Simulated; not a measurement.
## Band structure of CdI₂

```
Cd I
1.0
     4.24000    0.00000    0.00000
    -2.12000    3.67195    0.00000
     0.00000    0.00000   13.67000
Cd I
2 4
Cartesian
  0.0000 2.4480 0.0000
  2.1200 1.2240 6.8350
  0.0000 2.4480 5.1262
  2.1200 1.2240 11.9612
  0.0000 0.0000 8.5437
  0.0000 0.0000 1.7087
```

Atoms are numbered in the order listed.

The cell is COD entry 9009138, as deposited and not checked against the literature; nothing was relaxed. Its inner coordinates are ideal values, not refined ones.

Spin–orbit coupling is left out, though it moves levels of the heavy atoms by tenths of an eV or more.

The calculation used DFT, PBE, all-electron LAPW, scalar-relativistic.

The runs use a Γ-centred 6×6×2 k mesh, Fermi–Dirac smearing of 0.01 eV, basis error target 0.5 meV/atom, no spin polarisation.

Points in fractions of the reciprocal vectors of this cell: Γ (0, 0, 0), M (0.5, 0, 0), K (0.333, 0.333, 0), A (0, 0, 0.5), L (0.5, 0, 0.5), H (0.333, 0.333, 0.5). The path joins them by straight lines in the order Γ–M–K–Γ–A–L–H–A–L; legs that retrace an earlier one aren't tabulated. Energies are in eV from the top of the valence band.

(1) Metal or insulator at this level of theory?

(2) Tabulate bands 66 to 73, counted from the lowest band of the run, along the path.

Results:

(1) An insulator or semiconductor: gap 2.23 eV, indirect from the line Γ–M (0.5, 0, 0) to M (0.5, 0, 0).

(2) 
```
k (1/Å)  point  band 66  band 67  band 68  band 69  band 70  band 71  band 72  band 73
   0.00      Γ    -0.17    -0.17    -0.14    -0.02    -0.02     2.48     3.64     4.42
   0.21           -0.52    -0.47    -0.19    -0.09     0.00     3.05     3.63     4.98
   0.43           -1.01    -0.90    -0.30    -0.13    -0.04     3.06     3.38     5.01
   0.64           -1.22    -0.82    -0.42    -0.23    -0.11     2.48     2.85     4.95
   0.86      M    -1.34    -0.68    -0.47    -0.28    -0.14     2.23     2.60     4.87
   0.98           -1.54    -0.70    -0.45    -0.38    -0.26     2.41     2.73     5.10
   1.10           -1.75    -0.78    -0.78    -0.39    -0.36     2.78     2.96     5.47
   1.23           -1.78    -1.10    -0.78    -0.57    -0.30     3.06     3.09     5.62
   1.35      K    -2.03    -1.12    -0.72    -0.72    -0.27     3.13     3.13     5.53
   1.60           -1.46    -1.19    -0.65    -0.42    -0.38     3.01     3.25     5.45
   1.84           -1.01    -0.67    -0.57    -0.51    -0.11     3.19     3.47     5.79
   2.09           -0.51    -0.32    -0.22    -0.15    -0.07     3.17     3.60     5.14
   2.34      Γ    -0.17    -0.17    -0.14    -0.02    -0.02     2.48     3.64     4.42
   2.39           -0.21    -0.16    -0.16    -0.03    -0.03     2.53     3.60     4.43
   2.45           -0.35    -0.14    -0.14    -0.04    -0.04     2.68     3.49     4.44
   2.51           -0.38    -0.11    -0.11    -0.06    -0.06     2.88     3.31     4.46
   2.57      A    -0.41    -0.08    -0.08    -0.08    -0.08     3.11     3.11     4.48
   2.78           -0.62    -0.37    -0.37    -0.08    -0.08     3.37     3.37     5.01
   3.00           -1.01    -0.42    -0.42    -0.16    -0.16     3.20     3.20     5.28
   3.21           -1.34    -0.49    -0.49    -0.25    -0.25     2.70     2.70     5.10
   3.42      L    -1.46    -0.58    -0.58    -0.29    -0.29     2.49     2.49     4.98
   3.55           -1.50    -0.66    -0.66    -0.34    -0.34     2.63     2.63     5.21
   3.67           -1.63    -0.82    -0.82    -0.41    -0.41     2.89     2.89     5.67
   3.79           -1.94    -0.81    -0.81    -0.50    -0.50     3.03     3.03     5.94
   3.92      H    -2.19    -0.66    -0.66    -0.65    -0.65     3.05     3.05     6.09
   4.16           -1.63    -0.99    -0.99    -0.31    -0.31     3.12     3.12     5.72
   4.41           -0.99    -0.77    -0.77    -0.18    -0.18     3.33     3.33     5.67
   4.66           -0.58    -0.38    -0.38    -0.13    -0.13     3.42     3.42     5.18
   4.90      A    -0.41    -0.08    -0.08    -0.08    -0.08     3.11     3.11     4.48
```

Run time: the run behind this (6 atoms in its input) took 90 s on 2 threads (processor not recorded). The program was a development build.
